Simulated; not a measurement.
ZrRh:

```
CELL_PARAMETERS angstrom
3.28272 0.00000 0.00000
0.00000 3.28272 0.00000
0.00000 0.00000 3.28272
ATOMIC_POSITIONS crystal
Rh 0.00000 0.00000 0.00000
Zr 0.50000 0.50000 0.50000
```

The cell comes from a database or a generator and needn't be the stable form of this composition.

| Quantity | Value |
| --- | --- |
| Program | unnamed code |
| Task | single point |
| Functional | PBE |
| Potentials or basis | built-in PAW |
| Cutoff | 420 eV (not typed: the program's choice for these potentials) |
| k mesh | 8 × 8 × 8 |
| Occupations | fermi-dirac, width 0.05 eV |
| Spin | no spin polarisation |

On this cell: pressure 1.7 GPa; largest force zero by symmetry; band gap on the k mesh none (metal or under the smearing width).

The same run follows on a disturbed copy (atoms moved at random, drawn with an rms of 0.05 Å):

```
Rh Zr
1.0
     3.28272    0.00000    0.00000
     0.00000    3.28272    0.00000
     0.00000    0.00000    3.28272
Rh Zr
1 1
Direct
  0.01219 0.00439 0.99879
  0.50587 0.49576 0.50061
```

Q: What does the disturbed cell give?

A: The energy (extrapolated to zero smearing) moves by +1.4 meV/atom; pressure 1.7 GPa; largest force 0.162 eV/Å; band gap on the k mesh none (metal or under the smearing width).

Forces on the atoms (eV/Å):
```
Rh  -0.095 -0.129  0.027
Zr   0.095  0.129 -0.027
```

Run times: of two timed runs behind this (PBE single point; inputs of 2 atoms), the shorter took 0.62 s of wall time and the longer 5 s, on 2 threads of Arm Neoverse V2. Launch command: `dft run input.yaml --threads 2 --pin off --max-ram 5120MiB --backend cpu --events-out ev --progress --plain --runs-dir out`. The hosts were shared, so the times are rough. The program was a development build.
